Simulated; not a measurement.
# Ti2C (R-3m): further runs, part 2 of 2

Earlier steps stand in the parts before.

## 5. Band structure, PBEsol

input.yaml reads:

```yaml
crystal:
  lattice:
    - [1.540698181, 0.8895225095, 4.8137698526]
    - [-1.540698181, 0.8895225095, 4.8137698526]
    - [0.0, -1.7790450191, 4.8137698526]
  atoms:
    - { symbol: Ti, position: [0.75450217, 0.75450217, 0.75450217] }
    - { symbol: Ti, position: [0.24549783, 0.24549783, 0.24549783] }
    - { symbol: C, position: [0.5, 0.5, 0.5] }
hamiltonian:
  xc: pbesol
  pseudopotentials: { kind: paw, source: dft }
kpoints:
  mp_grid: { grid: [10, 10, 10] }
  band_path:
    path:
      - [[0.0, 0.0, 0.0], [0.5, 0.0, 0.0], [0.5, 0.1894308451, -0.1894308451]]
      - [[0.8105691549, 0.5, 0.1894308451], [0.5, 0.5, 0.5], [0.0, 0.0, 0.0], [0.3447154225, 0.0, -0.3447154225]]
      - [[0.6552845775, 0.3447154225, 0.0], [0.5, 0.5, 0.0], [0.6552845775, 0.6552845775, 0.1894308451], [0.5, 0.5, 0.5]]
      - [[0.5, 0.0, 0.0], [0.8105691549, 0.3447154225, 0.3447154225]]
    npoints: 14
scf:
  occupations: { method: fermi_dirac, width: 0.05 }
  n_extra_bands: 7
output:
  forces: true
  stress: true
  eigenvalues: true
  fatbands: true
```

Potentials or basis: built-in PAW earlier set.

The run is started by

```console
$ dft run input.yaml --threads 2 --pin off --max-ram 5632MiB --backend cpu --events-out ev --progress --plain --runs-dir out
```

What it wrote:

```text
Warning: RAYON_NUM_THREADS=2 ignored (pool sized by the plan → 2); use --threads N
basis.fft_grid_basis auto: the FFT boxes are laid along the combinations [[1, 0, -1], [0, 1, -1], [0, 0, 1]] of the cell's own vectors, 3.081, 3.081 and 5.132 Å long. The dense box has 30×30×48 points. Along the cell's own vectors, as sized, it would have 48×48×48, 2.56 times as many. Of the 12 symmetry operations that the crystal satisfies within crystal.symmetry.tolerance (time reversal apart; of a slab, those that keep its plane) the dense box along the cell's own vectors carries 12, and the one as laid loses 8 of those. basis.fft_grid_basis: typed keeps the cell's own vectors: state it where this run's energies or levels are differenced outside the engine with another run's, or held beside a run that keeps those vectors.
Ti: projections on atomic orbitals take those of the free atom [Ne] 3s2 3p6 3d2 4s2, of charge +0.00 (hamiltonian.pseudopotentials.projection_atoms); the dataset's partial waves leave at most 3.9e-6 of an orbital's norm unspanned inside its sphere
scf.n_extra_bands = 7 over 14 filled bands (N_el = 28.0): the run solves 21 bands
Engine: dft, x86_64-unknown-linux-gnu
Pseudopotentials: kind: paw
Pseudopotential: Ti, paw, valence charge 12, recommended cutoff 740 eV (normal), Ti.paw
Pseudopotential: C, paw, valence charge 4, recommended cutoff 820 eV (normal), C.paw
Functional definition: PBEsol
  exchange = pbesol_x
  correlation = pbesol_c
Crystal: 3 atoms, lattice volume = 39.583 Å³
Basis set: ecut = 820 eV, 2093 PW (Γ), FFT grids on a1−a3, a2−a3, a3, exchange–correlation on 60×60×96 points (8 copies of the dense FFT grid, shifted against one another)
Bands: 21, of which v1, the nominal top of the filled ones, is band 14 counted from 1 (13 counted from 0)
Symmetry: 12 space group operations
Space group: R-3m (ITA 166), of the structure as read, at distance tolerance 3.4e-5 Å
k-points: 116 of 1000
[... 32 lines left out ...]
  E_local      = -2815.471986  (includes V_loc(G=0)·N_el)
  E_nonlocal   = 642.284587
  E_hartree    = 747.676042
  E_xc         = -397.558122
  E_vxc        = -514.242909  (∫ρ·V_xc dr)
  E_paw        = -2010.888040  (= ΣΔE_a)
  E_vpaw       = -189.253898  (= ΣTr[D̂ρ^β])
  E_aug_tail   = 0.000005  (compensation charges beyond the density's cutoff)
  E_ewald      = -2446.640590
  E_core_change = 0.299939  (= ΣΔE_core)
  E_smearing   = -0.017193  (= −TS)
  E_closure    = 0.000000  (closes the sum)
  Σ components = -5196.763640   (vs F -5196.763640, Δ=0.00e0)
--- Forces (eV/Å), atoms counted from 1 ---
  atom   1  Ti     0.00000000    -0.00000000     0.18550534
  atom   2  Ti     0.00000000     0.00000000    -0.18550534
  atom   3  C      0.00000000     0.00000000     0.00000000
  max |Σ_I F_I| component: 0.00e0 eV/Å
--- Stress (GPa, compression-positive) ---
       -4.855447       0.000000       0.000000
        0.000000      -4.855447      -0.000000
        0.000000      -0.000000      -4.188397
  P = ⅓ Tr σ = -4.6331 GPa (-46.331 kbar)
--- Band table (eV; the first three rows and the last of 116) ---
  k-point 0: bands = ["-43.3960", "-43.2926", "-20.0902", "-19.5660", "-19.5660", "-19.5172", "-19.4882", "-19.4882", "1.7412", "8.2191", "10.5315", "10.5315", "11.0521", "13.5591", "13.5591", "14.0780", "15.0177", "15.0177", "16.0899", "16.0899", "17.1493"]
  k-point 1: bands = ["-43.3892", "-43.2908", "-20.0729", "-19.6004", "-19.5737", "-19.5242", "-19.5209", "-19.4956", "1.8809", "8.4014", "9.9988", "10.5663", "11.4422", "13.3897", "13.6660", "14.1457", "14.6600", "15.0468", "16.0668", "16.1541", "17.3273"]
  k-point 2: bands = ["-43.3710", "-43.2868", "-20.0252", "-19.6865", "-19.6073", "-19.5939", "-19.5465", "-19.5151", "2.2482", "8.8908", "9.3580", "10.6311", "11.6378", "12.9515", "13.9648", "13.9868", "14.4288", "15.2169", "15.9899", "16.3517", "17.7594"]
  k-point 115: bands = ["-43.3677", "-43.3213", "-19.9127", "-19.7045", "-19.5421", "-19.5421", "-19.5125", "-19.5125", "2.0060", "7.4193", "10.6830", "10.6830", "12.1968", "13.2163", "13.9318", "13.9318", "14.8438", "14.8438", "15.1725", "15.1725", "17.6049"]
```

fatbands.tsv:

```text
# ik	k_distance	band	e_minus_ef	ti0_l0_3S	ti0_l0_4S	ti0_l1_3P	ti0_l2_3D	ti1_l0_3S	ti1_l0_4S	ti1_l1_3P	ti1_l2_3D	c2_l0_2S	c2_l1_2P
# projection_atom_Ti: [Ne] 3s2 3p6 3d2 4s2
# fermi_ev = 13.082158
# lock_threshold_ev = 1e-12
# [0, 0, 0] at k_distance = 0.000000
# [0.5, 0, 0] at k_distance = 1.197189
[... 16 lines left out ...]
0	0.000000	3	-32.648130	0.000000	0.000000	0.499904	0.000031	0.000000	0.000000	0.499904	0.000031	0.000000	0.000000
0	0.000000	4	-32.648130	0.000000	0.000000	0.499904	0.000031	0.000000	0.000000	0.499904	0.000031	0.000000	0.000000
0	0.000000	5	-32.599358	0.000013	0.000237	0.498919	0.000018	0.000013	0.000237	0.498919	0.000018	0.000000	0.001603
[... 1733 lines left out ...]
82	5.747022	15	2.366799	0.000063	0.000764	0.000614	0.456873	0.000063	0.000764	0.000614	0.456873	0.000000	0.070120
82	5.747022	16	2.468582	0.000025	0.000012	0.000611	0.433577	0.000025	0.000012	0.000611	0.433577	0.006430	0.106944
82	5.747022	17	2.998
```

It took 21 s on 2 threads of Intel Xeon at 2.50GHz (Skylake/Cascade Lake), shared host; peak memory 0.5 GiB.

What came out:

- Free energy: -5196.7636 eV
- Pressure: -4.6 GPa
- Largest force: 0.186 eV/Å
- Band gap on the k mesh: none (metal or under the smearing width)

Forces in eV/Å, atoms in the order of the input:
```
Ti   0.000  0.000  0.186
Ti   0.000  0.000 -0.186
C    0.000  0.000  0.000
```

Stress tensor (GPa, compression positive):
```
-4.86  0.00  0.00
 0.00 -4.86  0.00
 0.00  0.00 -4.19
```

Levels at the corners of the path, in eV from the Fermi level:
| point | band 12 | band 13 | band 14 | band 15 | band 16 | band 17 |
| --- | --- | --- | --- | --- | --- | --- |
| Γ | -2.55 | -2.03 | 0.48 | 0.48 | 1.00 | 1.94 |
| L | -2.44 | -1.29 | -0.96 | 0.12 | 1.84 | 2.69 |
| B1 | -2.81 | -0.96 | -0.55 | 0.52 | 1.24 | 2.36 |
| B | -2.81 | -0.96 | -0.55 | 0.52 | 1.24 | 2.36 |
| Z | -2.40 | -0.89 | 0.13 | 0.85 | 0.85 | 1.76 |
| Γ | -2.55 | -2.03 | 0.48 | 0.48 | 1.00 | 1.94 |
| X | -2.80 | -0.99 | -0.52 | 0.54 | 1.13 | 2.37 |
| Q | -2.80 | -0.99 | -0.52 | 0.54 | 1.13 | 2.37 |
| F | -2.61 | -1.67 | -0.88 | 0.88 | 2.48 | 2.87 |
| P1 | -2.57 | -1.56 | -0.97 | 0.58 | 2.43 | 2.78 |
| Z | -2.40 | -0.89 | 0.13 | 0.85 | 0.85 | 1.76 |
| L | -2.44 | -1.29 | -0.96 | 0.12 | 1.84 | 2.69 |
| P | -2.57 | -1.56 | -0.97 | 0.58 | 2.43 | 2.78 |

Caveat: the PAW data sets come from PBE, with cores solved anew for the run's functional, which leaves a small shift of forces and pressure.

## 6. Overview

| potentials or basis | cutoff (eV) | gap on the mesh (eV) | pressure (GPa) | largest force (eV/Å) |
| --- | --- | --- | --- | --- |
| JTH PAW | 1230 | none | -4.1 | 0.15 |
| PseudoDojo standard (PBEsol files) | 1143 | none | -4.5 | 0.17 |
| PseudoDojo stringent (PBEsol files) | 1143 | none | -4.5 | 0.17 |
| built-in PAW earlier set | 820 | none | -4.6 | 0.19 |

Alike in all rows: task band structure; level PBEsol; no spin polarisation; cell as given; k mesh 10 × 10 × 10; smearing fermi-dirac 0.05 eV.

Caveats: the PAW data sets come from PBE, with cores solved anew for the run's functional, which leaves a small shift of forces and pressure (some runs).

Absolute energies hang on the potentials; compare differences alone.
